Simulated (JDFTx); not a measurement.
Input of a JDFTx 1.7.0 (patched build) run:

The input Ag2S.in:

```
include Ag2S.lattice
coords-type Lattice
include Ag2S.ionpos

ion-species pseudo/Ag.upf
ion-species pseudo/S.upf
elec-cutoff 41 328
elec-ex-corr gga-x-b88 gga-c-lyp
kpoint-folding 7 7 7
elec-smearing Fermi 0.0018374661
elec-n-bands 30
electronic-SCF nIterations 100 energyDiffThreshold 1e-09
electronic-minimize nIterations 30 energyDiffThreshold 1e-7
converge-empty-states yes
forces-output-coords Cartesian

dump-name run.$VAR
dump End Ecomponents EigStats BandEigs Kpoints Forces Stress ElecDensity
```

Ag2S.lattice

```
lattice \
    0.0000000000     5.9034817366     5.9034817366 \
    5.9034817366     0.0000000000     5.9034817366 \
    5.9034817366     5.9034817366     0.0000000000
```

The input Ag2S.ionpos:

```
ion Ag     0.2500000000     0.2500000000     0.2500000000 1
ion Ag     0.7500000000     0.7500000000     0.7500000000 1
ion S      0.0000000000     0.0000000000     0.0000000000 1
```

Potentials or basis: PseudoDojo-SR-PBE-0.5-standard with smoothed tails.

The run is started by

```sh
$ jdftx -c 1 -i Ag2S.in -o Ag2S.out
```

What does it give for the pressure?

4.8 GPa.

Estimate the Loewdin charges.

Ag +0.49; S -0.78 e.

Predict the band gap on the k mesh.

none (metal or under the smearing width).

Caveat: the cores' own exchange energy is taken off the total, which shifts forces and pressure where cores overlap; the potentials were made for another functional, which shifts forces and pressure.

The BLYP single point behind this (3 atoms in its input) took 2.6 min of wall time on one thread of Arm Neoverse V2. The host was shared with other jobs.
